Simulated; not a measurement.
TiS:

```xyz
2
Lattice="3.2672 0.0000 0.0000 -1.6336 2.8295 0.0000 0.0000 0.0000 3.2171" Properties=species:S:1:pos:R:3 pbc="T T T"
Ti    1.6336    0.9432    0.0000
S     0.0000    0.0000    1.6085
```

The cell comes from a database or a generator and needn't be the stable form of this composition.

Base run:

* Program: an electronic-structure code
* Functional: PBEsol
* Potentials or basis: all-electron LAPW, scalar-relativistic
* Cutoff: 244 eV (chosen from the basis error)
* Basis error allowed: 0.001 eV/atom
* k mesh: 9 × 9 × 8
* Occupations: fermi-dirac, width 0.05 eV
* Spin: no spin polarisation

Its results: pressure -5.5 GPa.

Task: The run is repeated on the same cell with these changes: functional from PBEsol to PBE. What comes out?

Result: Pressure 0.2 GPa.

PBE binds less tightly than PBEsol, so the same cell stands under more pressure.

Wall-clock times with 2 atoms in the input: PBEsol band structure, 19 s; PBE band structure, 19 s. They ran on one thread of Arm Neoverse V1. Each time covers all that its run computed. The hosts were shared with other jobs. The program was a development build.
